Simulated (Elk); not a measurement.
# AgRh (P-6m2): Fourier components of the computed spin density

```
Ag Rh
1.0
     2.77759    0.00000    0.00000
    -1.38879    2.40546    0.00000
     0.00000    0.00000    4.80860
Ag Rh
1 1
Direct
  0.00000 0.00000 0.50000
  0.66667 0.33333 0.00000
```

Geometry: a structure from the Materials Project; nothing is relaxed.

Settings: LDA, 12×12×6 k mesh, Fermi–Dirac smearing of 0.05 eV. Elk is version 11.2.3 with local patches, all-electron APW+lo. Site moments are integrated in spheres about the atoms. Seed fields start moments on Rh2↑.

Site moments (μB): Ag1 0.01, Rh2 0.34. Cell moment 0.35 μB.

F_M is the Fourier component of the spin density over the cell (no orbital part, no thermal factor), F_c that of the electron density; indices refer to the reciprocal vectors of the cell shown.

| h k l | equivalent reflections | sin θ/λ (1/Å) | size of F_M (μB/cell) | size of F_c (e/cell) |
| --- | --- | --- | --- | --- |
| 0 0 0 | 1 | 0.000 | 0.351 | 92.00 |
| 0 0 -1 | 2 | 0.104 | 0.271 | 2.04 |
| -1 1 0 | 6 | 0.208 | 0.188 | 36.48 |
| 0 0 -2 | 2 | 0.208 | 0.148 | 72.80 |
| 1 -1 -1 | 12 | 0.232 | 0.163 | 60.65 |
| 1 0 2 | 12 | 0.294 | 0.078 | 31.78 |
| 0 0 3 | 2 | 0.312 | 0.015 | 1.78 |
| 1 1 0 | 6 | 0.360 | 0.049 | 57.46 |
| 1 1 1 | 12 | 0.375 | 0.035 | 1.38 |
| 1 -1 3 | 12 | 0.375 | 0.016 | 48.64 |
| 2 0 0 | 6 | 0.416 | 0.016 | 26.54 |
| 2 -1 2 | 12 | 0.416 | 0.027 | 53.03 |
| 0 0 -4 | 2 | 0.416 | ? | 52.92 |
| 2 0 -1 | 12 | 0.429 | 0.016 | 45.15 |
| -2 0 2 | 12 | 0.465 | 0.011 | 24.86 |
| 1 0 -4 | 12 | 0.465 | 0.019 | 24.81 |
| 1 -2 -3 | 12 | 0.476 | 0.008 | ? |
| 2 0 3 | 12 | 0.520 | 0.007 | 40.19 |
| 0 0 -5 | 2 | 0.520 | 0.048 | 1.04 |
| -2 3 0 | 12 | 0.550 | 0.011 | 22.43 |
| -1 -1 -4 | 12 | 0.550 | 0.003 | 44.80 |
| 3 -2 -1 | 24 | 0.560 | 0.009 | 38.41 |
| 0 -1 5 | 12 | 0.560 | 0.032 | 38.34 |
| 3 -1 2 | 24 | 0.588 | 0.003 | 21.53 |
| -2 2 -4 | 12 | 0.588 | 0.001 | 21.52 |
| 0 -3 0 | 6 | 0.624 | 0.014 | 41.49 |
| 0 0 6 | 2 | 0.624 | 0.048 | 41.41 |
| 3 -3 -1 | 12 | 0.632 | 0.009 | 0.78 |
| 2 -3 3 | 24 | 0.632 | 0.003 | ? |
| -1 2 -5 | 12 | 0.632 | 0.006 | 0.79 |
| -3 0 -2 | 12 | 0.657 | 0.004 | 40.16 |
| 1 -1 -6 | 12 | 0.658 | 0.025 | 20.06 |
| -2 2 5 | 12 | 0.666 | 0.000 | 34.49 |
| -3 2 -4 | 24 | 0.690 | 0.006 | 19.50 |
| 3 -3 -3 | 12 | 0.697 | 0.003 | 0.73 |
| 2 -4 0 | 6 | 0.720 | 0.010 | 37.90 |

Task: Fill in "size of F_c (e/cell)" for the row "2 -3 3".

Result: 35.64.

Task: What belongs in the row "1 -2 -3", column "size of F_c (e/cell)"?

Result: 1.08.

Task: What belongs in the row "0 0 -4", column "size of F_M (μB/cell)"?

Result: 0.043.

Task: One atom carries nearly all of the moment. What form factor |F_M|/|F_M(000)| does (0 0 -2) give?

Result: 0.42 at sin θ/λ = 0.208 1/Å.

Elk makes no search for lower states. These are results for the start and cell typed. The real compound can order otherwise, in a larger cell, or not at all, since semilocal functionals at zero temperature often overstate magnetism.

The Elk run behind this (2 atoms in its input) needed 2.1 min of wall time on 2 threads of Intel Xeon Platinum 8488C (Sapphire Rapids). The command was `OMP_NUM_THREADS=2 elk`. The host was shared with other jobs.
